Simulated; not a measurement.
# Two inputs for AgBr with a Ag vacancy

Cell: a supercell of AgBr (space group P2_1/m) built from a COD entry (listed for 9.0 GPa), with all atoms left at the host's positions.

```cif
data_Ag15Br16
_symmetry_space_group_name_H-M 'Pm'
_symmetry_Int_Tables_number 6
_cell_length_a 7.5820
_cell_length_b 7.9680
_cell_length_c 10.9920
_cell_angle_alpha 90.000
_cell_angle_beta 97.050
_cell_angle_gamma 90.000
loop_
_atom_site_label
_atom_site_type_symbol
_atom_site_symmetry_multiplicity
_atom_site_Wyckoff_symbol
_atom_site_fract_x
_atom_site_fract_y
_atom_site_fract_z
Ag1 Ag 1 a 0.0805 0.0000 0.6080
Ag2 Ag 1 b 0.0805 0.5000 0.1080
Ag3 Ag 1 b 0.0805 0.5000 0.6080
Ag4 Ag 1 a 0.5805 0.0000 0.1080
Ag5 Ag 1 a 0.5805 0.0000 0.6080
Ag6 Ag 1 b 0.5805 0.5000 0.1080
Ag7 Ag 1 b 0.5805 0.5000 0.6080
Ag8 Ag 2 c 0.4195 0.2500 0.3920
Ag9 Ag 2 c 0.4195 0.2500 0.8920
Ag12 Ag 2 c 0.9195 0.2500 0.3920
Ag13 Ag 2 c 0.9195 0.2500 0.8920
Br16 Br 1 a 0.1455 0.0000 0.3445
Br17 Br 1 a 0.1455 0.0000 0.8445
Br18 Br 1 b 0.1455 0.5000 0.3445
Br19 Br 1 b 0.1455 0.5000 0.8445
Br20 Br 1 a 0.6455 0.0000 0.3445
Br21 Br 1 a 0.6455 0.0000 0.8445
Br22 Br 1 b 0.6455 0.5000 0.3445
Br23 Br 1 b 0.6455 0.5000 0.8445
Br24 Br 2 c 0.3545 0.2500 0.1555
Br25 Br 2 c 0.3545 0.2500 0.6555
Br28 Br 2 c 0.8545 0.2500 0.1555
Br29 Br 2 c 0.8545 0.2500 0.6555
```

One atom of each set is listed.

Reference run. Method: Kohn–Sham DFT, PBE, plane waves and PAW, scalar-relativistic, 420 eV cutoff, Γ-centred 3×3×2 k-points, Fermi–Dirac smearing 0.01 eV, cell charge -1.

(1) The input is changed as follows: `hamiltonian.hubbard`: not typed → {sites: [{species: Ag, l: d, u_eff: 5.0}], double_counting: amf}; `basis.xc_grid`: not typed → 2. What happens to V_zz (10²¹ V/m²) and η?

Answers

(1) 

| site | V_zz reference | η reference | V_zz changed | η changed |
| --- | --- | --- | --- | --- |
| Ag2 | 1.82 | 0.83 | 1.83 | 0.83 |
| Ag4 | 1.67 | 0.33 | 1.68 | 0.32 |
| Ag5 | 0.96 | 0.15 | 0.96 | 0.14 |
| Ag6 | 2.60 | 0.45 | 2.62 | 0.44 |
| Ag7 | 1.03 | 0.06 | 1.02 | 0.05 |
| Ag8 | 0.93 | 0.86 | 0.93 | 0.87 |
| Ag9 | 1.09 | 0.20 | 1.09 | 0.20 |
| Ag12 | 1.04 | 0.81 | 1.04 | 0.82 |
| Br16 | -12.15 | 0.33 | -12.15 | 0.33 |
| Br22 | 9.00 | 0.80 | 9.00 | 0.80 |
| Br24 | -15.27 | 0.86 | -15.27 | 0.86 |
| Br28 | -14.33 | 0.92 | -14.33 | 0.92 |

No V_zz moves by more than 0.02. In per cent, |V_zz| changes by -1 to +1 on Ag, 0 on Br (all sites that start above 0.5). The table leaves out 11 of the 23 sites, with |V_zz| up to 9.64; their tensors move by 0.01 at most along any direction. The statements above cover all sites. SCF iterations: 9 and 10.

On the reference run: Forces reach 2.0 eV/Å even beyond 5.5 Å from the defect, so the host's positions may themselves be off equilibrium. The defect repeats with the cell of 31 atoms, so it feels its images: sites between two images don't show the values beside a lone defect, and zeros or small values of η there can come from the images' arrangement. Ag and Br carry a gradient in the pure host already, so the values there aren't the defect's effect alone. A uniform background compensates the cell's charge. Without spin–orbit coupling (the program notes it for Ag) the gradients can shift by some per cent, and by up to a factor of two, as the program warns. With a gap of 0.6 eV on this mesh, small gradients can still move by 0.1 × 10²¹ V/m² or more as the k-mesh gets denser. The cell keeps the host's lattice, where the PBE pressure is 11 GPa (in a charged cell this depends on the convention for the mean potential). The neighbours have not yet relaxed around the defect (largest force 2.0 eV/Å), so a real crystal will differ.

Of two timed runs behind this (inputs of 31 atoms), the shorter needed 67 s of wall time and the longer 78 s, on 4 threads of Arm Neoverse V1. Launch command: `dft run input.yaml --threads 4 --pin off --max-ram 8192MiB --backend cpu --events-out ev --progress --plain --runs-dir out`. The machines were shared, and the program was a development build.
